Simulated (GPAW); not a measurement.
Runs of GPAW 26.7.0 on MgS (Niningerite). The structure is cubic, space group Fm-3m (No. 225). Conventional cell: a = 5.203 Å, b = 5.203 Å, c = 5.203 Å, α = 90.00°, β = 90.00°, γ = 90.00°. S (site symmetry m-3m) is surrounded by 6 Mg at 2.60 Å. Mg (site symmetry m-3m) has 6 S at 2.60 Å as nearest neighbours. 

| task | level | potentials or basis | cell | k mesh | cutoff (eV) | optimizer | fmax | max steps | target pressure | convergence | gap on the mesh (eV) | pressure (GPa) | relaxed volume (Å³/atom) |
| --- | --- | --- | --- | --- | --- | --- | --- | --- | --- | --- | --- | --- | --- |
| relaxation of cell and atoms | PBE | GPAW PAW data sets (gpaw-data 1.2.1), pw | relaxed to 2 GPa | 9 × 9 × 9 | 800 | BFGS | 0.02 eV/Å | 60 | 2 GPa | density=1e-05 forces=0.0001 | 2.95 | 2.0 | - |
| relaxation of cell and atoms | PBE | GPAW PAW data sets (gpaw-data 1.2.1), pw | relaxed to 10 GPa | 9 × 9 × 9 | 800 | BFGS | 0.02 eV/Å | 60 | 10 GPa | density=1e-05 forces=0.0001 | 3.12 | 10.0 | - |
| relaxation of cell and atoms | PBE | GPAW PAW data sets (gpaw-data 1.2.1), pw | relaxed | 9 × 9 × 9 | 800 | BFGS | 0.02 eV/Å | 60 | - | density=1e-05 forces=0.0001 | 2.89 | 0.0 | (a) |
| one-shot levels of the hybrid HSE06 | LDA | the program's PAW data sets (release 1.2.1) made for this functional, pw | as given | 6 × 6 × 6 | 600 | - | - | - | - | - | 2.56 | (b) | - |
| relaxation of cell and atoms | PBE+D4 | GPAW PAW data sets (gpaw-data 1.2.1), pw | relaxed | 9 × 9 × 9 | 800 | BFGS | 0.02 eV/Å | 60 | - | density=1e-05 forces=0.0001 | 2.97 | 0.0 | 17.26 |
| relaxation of cell and atoms | PBE | GPAW PAW data sets (gpaw-data 1.2.1), pw | relaxed to 5 GPa | 9 × 9 × 9 | 800 | BFGS | 0.02 eV/Å | 60 | 5 GPa | density=1e-05 forces=0.0001 | 3.03 | 5.2 | - |
| relaxation of cell and atoms | PBE+D3(BJ) | GPAW PAW data sets (gpaw-data 1.2.1), pw | relaxed | 9 × 9 × 9 | 800 | BFGS | 0.02 eV/Å | 60 | - | density=1e-05 forces=0.0001 | 2.99 | 0.1 | 17.09 |

Alike in all rows: no spin polarisation; smearing fermi-dirac 0.05 eV.

Problem. Fill in the values left out.

Solution. (a) 17.85; (b) -3.3.

Caveats: the real-space grid changes only in steps as the cell moves (some runs); an odd mesh through Γ misses points on the zone boundary, where band edges often lie (some runs); the cutoff is short for stress and forces, so pressures can be off by a GPa or more (some runs); energy and the plain gap are those of the semilocal run (some runs); the hybrids' values are one shot on its orbitals and mesh (some runs).

Timing: 7 timed runs behind this (inputs of 2 atoms) took 39 s to 17 min of wall time each (median 42 s), on one thread of Arm Neoverse V2 or Intel Xeon Platinum 8488C (Sapphire Rapids). Among them: PBE+D3(BJ) cell relaxation, 41 s; PBE cell relaxation (4 runs), 39 to 54 s each; PBE+D4 cell relaxation, 85 s. The times give a sense of scale, and aren't a controlled comparison. The hosts were shared, so the times are rough.
